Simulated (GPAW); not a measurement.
# Mo (Im-3m) in GPAW: a series of runs

One crystal, Mo, is run at these levels: PBE, revPBE, revPBE+D3(BJ); tasks: relaxation of cell and atoms.

All numbers are computed with GPAW 26.7.0; they aren't measurements. Logs are shortened: lines on timing, memory, paths and dates and some standing lists are left out, and cuts for length are marked. The log counts tension as positive stress, the text compression.

### 1 The structure

The structure is cubic, space group Im-3m (No. 229). Conventional cell: a = 3.168 Å, b = 3.168 Å, c = 3.168 Å, α = 90.00°, β = 90.00°, γ = 90.00°. Mo (site symmetry m-3m) has 8 Mo at 2.74 Å as nearest neighbours.

### 2 Relaxation of cell and atoms, PBE, target pressure 30 GPa, at which the enthalpy is minimised

The input, run.py:

```python
from ase import Atoms
from ase.filters import FrechetCellFilter
from ase.io import write
from ase.optimize import BFGS
from ase.units import GPa
from gpaw import GPAW, PW

atoms = Atoms(['Mo'],
              cell=[[-1.5838089719, 1.5838089719, 1.5838089719],
                    [1.5838089719, -1.5838089719, 1.5838089719],
                    [1.5838089719, 1.5838089719, -1.5838089719]],
              scaled_positions=[[0.0, 0.0, 0.0]],
              pbc=True)

calc = GPAW(mode=PW(600),
            xc='PBE',
            kpts={'size': (12, 12, 12), 'gamma': True},
            occupations={'name': 'fermi-dirac', 'width': 0.05},
            nbands=16,
            convergence={'density': 1e-05, 'forces': 0.0001},
            maxiter=150,
            txt='gpaw.txt')
atoms.calc = calc
opt = BFGS(FrechetCellFilter(atoms, scalar_pressure=30 * GPa), trajectory='relax.traj', logfile='-')
done = opt.run(fmax=0.02, steps=60)
calc.write('gs.gpw')
write('result.traj', atoms)
print('Converged:', done)
print('Cell:', atoms.cell.cellpar().round(4))
print('Volume:', round(atoms.get_volume(), 4))
print(atoms.get_scaled_positions().round(5))
```

Potentials or basis: GPAW PAW data sets (gpaw-data 1.2.1), pw.

Command:

```sh
$ OMP_NUM_THREADS=1 python run.py
```

gpaw.txt:

```text
__  _  _
 | _ |_)|_||  |
 |__||  | ||/\| - 26.7.0

Input parameters:
  mode=PW(ecut=600.0),
  convergence={'density': 1e-05, 'forces': 0.0001},
  kpts=MonkhorstPack(size=(12, 12, 12), gamma=True),
  maxiter=150,
  nbands=16,
  occupations=Occupations(name='fermi-dirac', width=0.05),
  xc=XC(name='PBE')

Diagonalizing LCAO Hamiltonian
Converting LCAO to pw mode

       Mo

Atoms  # Å, Bohr magnetons
|   | symbol |        x |        y |        z |    initial magnetic moments |
|---|--------|----------|----------|----------|-----------------------------|
| 0 |     Mo | 0.000000 | 0.000000 | 0.000000 | ( 0.0000,  0.0000,  0.0000) |

Unit cell  # Å
| periodic |         x |         y |         z |  lengths |     angles |
|----------|-----------|-----------|-----------|----------|------------|
|      yes | -1.583809 |  1.583809 |  1.583809 | 2.743238 | 109.471221 |
|      yes |  1.583809 | -1.583809 |  1.583809 | 2.743238 | 109.471221 |
|      yes |  1.583809 |  1.583809 | -1.583809 | 2.743238 | 109.471221 |

Number of symmetries: 48
Symmetry operations  # r_c * U_cc + t_c -> r_c
|    | kind |            matrix            |
|----|------|------------------------------|
|  0 |  σ   |  1, 1, 1,  0, 0,-1,  0,-1, 0 |
|  1 |  C4  |  1, 1, 1,  0, 0,-1, -1, 0, 0 |
|  2 |  C2  |  1, 1, 1,  0,-1, 0,  0, 0,-1 |
|  3 |  S6  |  1, 1, 1,  0,-1, 0, -1, 0, 0 |
|  4 |  S6  |  1, 1, 1, -1, 0, 0,  0, 0,-1 |
|  5 |  C4  |  1, 1, 1, -1, 0, 0,  0,-1, 0 |
|  6 |  E   |  1, 0, 0,  0, 1, 0,  0, 0, 1 |
|  7 |  σ   |  1, 0, 0,  0, 1, 0, -1,-1,-1 |
|  8 |  σ   |  1, 0, 0,  0, 0, 1,  0, 1, 0 |
[... 203 lines left out ...]
Stress tensor  # eV/Ang^3
|         x |         y |         z |
|-----------|-----------|-----------|
|  0.013867 | -0.000000 | -0.000000 |
| -0.000000 |  0.013867 | -0.000000 |
| -0.000000 | -0.000000 |  0.013867 |

Forces  # eV/Ang
|       x |       y |        z |
|---------|---------|----------|
| 0.00000 | 0.00000 | -0.00000 |  # Mo   0

Interpolating wave functions to new cell

       Mo

Atoms  # Å, Bohr magnetons
|   | symbol |        x |        y |         z |    initial magnetic moments |
|---|--------|----------|----------|-----------|-----------------------------|
| 0 |     Mo | 0.000000 | 0.000000 | -0.000000 | ( 0.0000,  0.0000,  0.0000) |
[... 224 lines left out ...]
Stress tensor  # eV/Ang^3
|         x |         y |         z |
|-----------|-----------|-----------|
| -0.272672 |  0.000000 |  0.000000 |
|  0.000000 | -0.272672 | -0.000000 |
|  0.000000 | -0.000000 | -0.272672 |

Forces  # eV/Ang
|       x |        y |       z |
|---------|----------|---------|
| 0.00000 | -0.00000 | 0.00000 |  # Mo   0

Interpolating wave functions to new cell

       Mo

Atoms  # Å, Bohr magnetons
|   | symbol |        x |        y |         z |    initial magnetic moments |
|---|--------|----------|----------|-----------|-----------------------------|
| 0 |     Mo | 0.000000 | 0.000000 | -0.000000 | ( 0.0000,  0.0000,  0.0000) |
[... 170 lines left out ...]
SCF iterations
|iter     | |      energy | eigst |  dens |force |
|---------|-|-------------|-------|-------|------|
|iter:   1| |  -11.201697 | -0.83 |       |      |
|iter:   2| |  -11.192811 | -3.54 | -1.70 |      |
|iter:   3| |  -11.159676 | -3.00 | -1.75 |      |
|iter:   4| |  -11.161772 | -4.52 | -2.71 |      |
|iter:   5| |  -11.162820c| -4.99 | -2.89 |      |
|iter:   6| |  -11.162822c| -7.34 | -3.95 |      |
|iter:   7| |  -11.162822c| -8.07c| -4.35 |      |
|iter:   8| |  -11.162822c| -9.64c| -5.77c|      |
|iter:   9| |  -11.162822c| -9.96c| -6.09c|-25.41c|

Converged in 9 steps
Energy contributions relative to reference atoms: (reference = -110134.072632)

Energy contributions:
  Kinetic:          -3.709218
  Coulomb:          -0.024148
  Zero:             -0.286936
  External:          0.000000
  Xc:               -7.141541
  Entropy:          -0.001959
  Spinorbit:         0.000000
  ----------------------------
  Free energy:     -11.163801
  Extrapolated:    -11.162822
[... 27 lines left out ...]
Stress tensor  # eV/Ang^3
|         x |         y |         z |
|-----------|-----------|-----------|
| -0.179669 | -0.000000 | -0.000000 |
| -0.000000 | -0.179669 |  0.000000 |
| -0.000000 |  0.000000 | -0.179669 |

Forces  # eV/Ang
|       x |        y |        z |
|---------|----------|----------|
| 0.00000 | -0.00000 | -0.00000 |  # Mo   0

Interpolating wave functions to new cell

       Mo

Atoms  # Å, Bohr magnetons
|   | symbol |        x |        y |         z |    initial magnetic moments |
|---|--------|----------|----------|-----------|-----------------------------|
| 0 |     Mo | 0.000000 | 0.000000 | -0.000000 | ( 0.0000,  0.0000,  0.0000) |
[... 222 lines left out ...]
Stress tensor  # eV/Ang^3
|         x |         y |         z |
|-----------|-----------|-----------|
| -0.187033 | -0.000000 |  0.000000 |
| -0.000000 | -0.187033 |  0.000000 |
|  0.000000 |  0.000000 | -0.187033 |

Forces  # eV/Ang
|       x |        y |       z |
|---------|----------|---------|
| 0.00000 | -0.00000 | 0.00000 |  # Mo   0

# Writing to gs.gpw (mode='')
```

Wall time 28 s (1 thread of Arm Neoverse V2, shared host); peak memory 0.18 GiB.

What came out:

```
Free energy                                            : -11.1556 eV
Relaxed volume                                         : 14.34 Å³/atom
Relaxed cell                                           : a = 2.651 Å, b = 2.651 Å, c = 2.651 Å, α = 109.47°, β = 109.47°, γ = 109.47°
Space group after relaxing (to 0.05 Å)                 : Im-3m (No. 229)
Energy change on relaxing (the enthalpy is what falls) : +121.8 meV/atom
Ionic steps                                            : 4
Pressure after relaxing                                : 30.0 GPa
Band gap on the k mesh                                 : none (metal or under the smearing width)
```

Step by step:
```
step  energy change (eV)  largest force (eV/Å)  pressure (GPa)  volume (Å³)
   1              0.0000                0.0000           -2.22        15.89
   2              0.2315                0.0000           43.69        13.86
   3              0.1135                0.0000           28.79        14.38
   4              0.1218                0.0000           29.97        14.34
```

Final structure:
```
Mo
1.0
    -1.53032    1.53032    1.53032
     1.53032   -1.53032    1.53032
     1.53032    1.53032   -1.53032
Mo
1
Direct
  0.00000 0.00000 0.00000
```

Caveat: the real-space grid changes only in steps as the cell moves.

### 3 Relaxation of cell and atoms, revPBE

The input, run.py:

```python
from ase.filters import FrechetCellFilter
from ase.io import read, write
from ase.optimize import BFGS
from gpaw import GPAW, PW

atoms = read('Mo.xyz')

calc = GPAW(mode=PW(600),
            xc='revPBE',
            kpts={'size': (12, 12, 12), 'gamma': True},
            occupations={'name': 'fermi-dirac', 'width': 0.05},
            nbands=16,
            convergence={'density': 1e-05, 'forces': 0.0001},
            maxiter=150,
            txt='gpaw.txt')
atoms.calc = calc
opt = BFGS(FrechetCellFilter(atoms), trajectory='relax.traj', logfile='-')
done = opt.run(fmax=0.02, steps=60)
calc.write('gs.gpw')
write('result.traj', atoms)
print('Converged:', done)
print('Cell:', atoms.cell.cellpar().round(4))
print('Volume:', round(atoms.get_volume(), 4))
print(atoms.get_scaled_positions().round(5))
```

The input, Mo.xyz:

```xyz
1
Lattice="-1.5838089719 1.5838089719 1.5838089719 1.5838089719 -1.5838089719 1.5838089719 1.5838089719 1.5838089719 -1.5838089719" Properties=species:S:1:pos:R:3 pbc="T T T"
Mo     0.0000000000      0.0000000000      0.0000000000
```

Potentials or basis: the program's PAW data sets (release 1.2.1) made for this functional, pw.

Command:

```sh
$ OMP_NUM_THREADS=1 python run.py
```

It took 14 s on 1 thread of Arm Neoverse V2, shared host; peak memory 0.15 GiB.

It converged, with:

```
Free energy                            : -10.8286 eV
Relaxed volume                         : 15.92 Å³/atom
Relaxed cell                           : a = 2.745 Å, b = 2.745 Å, c = 2.745 Å, α = 109.47°, β = 109.47°, γ = 109.47°
Space group after relaxing (to 0.05 Å) : Im-3m (No. 229)
Energy gained by relaxing              : 0.1 meV/atom
Ionic steps                            : 2
Pressure after relaxing                : 0.0 GPa
Band gap on the k mesh                 : none (metal or under the smearing width)
```

Final structure:
```yaml
crystal:
  lattice:
    - [-1.58489, 1.58489, 1.58489]
    - [1.58489, -1.58489, 1.58489]
    - [1.58489, 1.58489, -1.58489]
  atoms:
    - { symbol: Mo, position: [0.00000, 0.00000, 0.00000] }
```

Levels at points of the mesh, in eV from the Fermi level:
```csv
k point,band 3,band 4,band 5,band 6,band 7,band 8,band 9,band 10,band 11,band 12
"(0.00, 0.00, 0.00)",-34.65,-34.65,-7.05,-1.26,-1.26,-1.26,1.64,1.64,15.16,15.16
"(0.50, 0.50, 0.00)",-35.06,-34.66,-5.08,-3.21,1.60,1.66,2.26,4.60,11.38,12.16
"(0.50, 0.50, 0.50)",-35.54,-35.54,-5.18,-5.18,3.87,3.87,3.87,9.03,9.03,9.03
```

Caveat: the real-space grid changes only in steps as the cell moves.

### 4 Relaxation of cell and atoms, revPBE+D3(BJ)

run.py, as its differences from that of step 3:

```diff
@@ -1 +1,2 @@
+from ase.calculators.mixing import SumCalculator
 from ase.filters import FrechetCellFilter
@@ -3,2 +4,3 @@
 from ase.optimize import BFGS
+from dftd3.ase import DFTD3
 from gpaw import GPAW, PW
@@ -15,3 +17,3 @@
             txt='gpaw.txt')
-atoms.calc = calc
+atoms.calc = SumCalculator([calc, DFTD3(method='revpbe', damping='d3bj')])
 opt = BFGS(FrechetCellFilter(atoms), trajectory='relax.traj', logfile='-')
```

Mo.xyz is that of step 3.

Command:

```sh
$ OMP_NUM_THREADS=1 python run.py
```

It took 21 s on 1 thread of Arm Neoverse V2, shared host; peak memory 0.17 GiB.

It converged, with:

- Free energy: -12.1732 eV
- Relaxed volume: 15.08 Å³/atom
- Relaxed cell: a = 2.696 Å, b = 2.696 Å, c = 2.696 Å, α = 109.47°, β = 109.47°, γ = 109.47°
- Space group after relaxing (to 0.05 Å): Im-3m (No. 229)
- Energy gained by relaxing: 35.9 meV/atom
- Ionic steps: 3
- Pressure after relaxing: -0.1 GPa
- Band gap on the k mesh: none (metal or under the smearing width)
- Dispersion energy per atom: -1.384 eV

The path:
```tsv
step	energy change (eV)	largest force (eV/Å)	pressure (GPa)	volume (Å³)
1	0.0000	0.0000	-13.45	15.89
2	-0.0356	0.0000	1.25	15.01
3	-0.0359	0.0000	-0.08	15.08
```

Final structure:
```
Mo
1.0
    -1.55630    1.55630    1.55630
     1.55630   -1.55630    1.55630
     1.55630    1.55630   -1.55630
Mo
1
Cartesian
  0.0000 0.0000 0.0000
```

Levels at points of the mesh, in eV from the Fermi level:
```csv
k point,band 5,band 6,band 7,band 8,band 9,band 10
"(0.00, 0.00, 0.00)",-7.21,-1.36,-1.36,-1.36,1.74,1.74
"(0.50, 0.50, 0.00)",-5.40,-3.46,1.80,1.82,2.44,4.99
"(0.50, 0.50, 0.50)",-5.59,-5.59,4.19,4.19,4.19,9.48
```

Caveat: the real-space grid changes only in steps as the cell moves; pairwise dispersion overbinds metals, which lowers pressure and volume.

### 5 Overview

```csv
level,potentials or basis,cell,target pressure,gap on the mesh (eV),pressure (GPa),relaxed volume (Å³/atom)
PBE,"GPAW PAW data sets (gpaw-data 1.2.1), pw",relaxed to 30 GPa,30 GPa,none,30.0,-
revPBE,"the program's PAW data sets (release 1.2.1) made for this functional, pw",relaxed,-,none,0.0,15.92
revPBE+D3(BJ),"the program's PAW data sets (release 1.2.1) made for this functional, pw",relaxed,-,none,-0.1,15.08
```

Alike in all rows: task relaxation of cell and atoms; no spin polarisation; k mesh 12 × 12 × 12; cutoff (eV) 600; smearing fermi-dirac 0.05 eV.

Caveats: the real-space grid changes only in steps as the cell moves; pairwise dispersion overbinds metals, which lowers pressure and volume (some runs).

Absolute energies hang on the potentials; compare differences alone.
